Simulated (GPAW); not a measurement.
HgS, 2 atoms in the cell. It takes space group Fm-3m (No. 225, cubic). Conventional cell: a = 5.582 Å, b = 5.582 Å, c = 5.582 Å, α = 90.00°, β = 90.00°, γ = 90.00°. Around Hg (site symmetry m-3m) lie 6 S at 2.79 Å. Around S (site symmetry m-3m) lie 6 Hg at 2.79 Å. Measurements of this composition are mostly on another form, of space group No. 152.

```yaml
Program: GPAW 26.7.0
Task: single point
Functional: PBE
Potentials_or_basis: GPAW PAW data sets (gpaw-data 1.2.1)
Cutoff: 600 eV
Basis: pw
k_mesh: 8 × 8 × 8
Occupations: gaussian, width 0.019 eV
Spin: no spin polarisation
Maxiter: 150
```

Potentials or basis: GPAW PAW data sets (gpaw-data 1.2.1), pw.

Run with:

```bash
$ OMP_NUM_THREADS=1 python run.py
```

Hardware: 1 thread of Arm Neoverse V2, with other jobs on the host.

Task: How long does it take, and how much memory?

Result: It took 14 s on 1 thread of Arm Neoverse V2, with other jobs on the host, peak memory 0.16 GiB. Counts: scf iterations 9, plane waves 1475, bands 18, k points 29.
